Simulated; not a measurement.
# BN: energy above lowest point as volume scale varies

Results calculated with an electronic-structure code, not measured. Free energy against uniform scaling of the volume at fixed shape and fractions; periodic cell, basis, potentials, k mesh and filling as listed.

The cell before it is scaled or strained (space group Fmm2, No. 42):
```
CELL_PARAMETERS angstrom
0.00000 3.49530 2.16610
1.25160 0.00000 2.16610
1.25160 3.49530 0.00000
ATOMIC_POSITIONS crystal
B 0.00005 0.00005 0.99995
N 0.66667 0.66667 0.33333
```

Settings of every row: functional LDA; dispersion none; potentials all-electron LAPW; k mesh 10x10x10; k shift 0x0x0; occupations fermi dirac; smearing width 0.1 eV; spin none.

Limits: a layered crystal: even scaling strains the bonds within the layers, so this curve is stiffer than the crystal under pressure; the cell comes from a prototype or a list of computed structures and needn't be the stable phase.

```
row  volume scale  V (Å³/atom)  energy above lowest point (meV/atom)
  1          0.94        8.908                                  13.9
  2          0.96        9.097                                   3.7
  3          0.98        9.287                                     0
  4             1        9.476                                     ?
  5          1.02        9.666                                   9.5
  6          1.04        9.855                                  21.8
  7          1.06       10.045                                  38.5
```

Question: what energy above lowest point should row 4 give?

Worked fit of energy above lowest point. Take u = (V_r/V)^(2/3) − 1 with V_r = 9.4765 Å³ an atom, which is twice the finite (Eulerian) strain; such expansions in the strain, on which the Birch-Murnaghan equation of state is built, carry the rest volume and the bulk modulus. The shown rows have u = 0.04211, 0.02762, 0.01356, -0.01311, -0.02577, -0.0381. Least squares give energy above lowest point = 2.1 − 367.8 × u + 15405 × u² meV/atom; a straight line predicts inner rows, each left out in turn, worse (root mean square 9.2 against 0.075 meV/atom). The rows lie off it by 0.0, 0.0, 0.1, -0.1, 0.0, 0.0. Its lowest point lies at u = 0.0119, or V = 9.309 Å³ an atom, and the curvature there gives the bulk modulus at fixed shape and fractions, B = (4/9)(1 + u)² E″(u)/V = 241 GPa. Letting shape and atoms relax would as a rule lower it, by much in layered, chain or molecular crystals. The withheld row has u = 4e-05, so the fit gives 2.1 − 367.8 × (4e-05) + 15405 × (4e-05)² = 2.1 meV/atom.

The calculation gave 2.1 meV/atom. The fit meets it to the printed digit.

Timing: 7 timed runs behind this (inputs of 2 atoms) needed 8.8 to 10 s of wall time each (median 9.7 s), on one thread of AMD EPYC 9B45 (Zen 5). The hosts were shared with other jobs. The program was a development build.
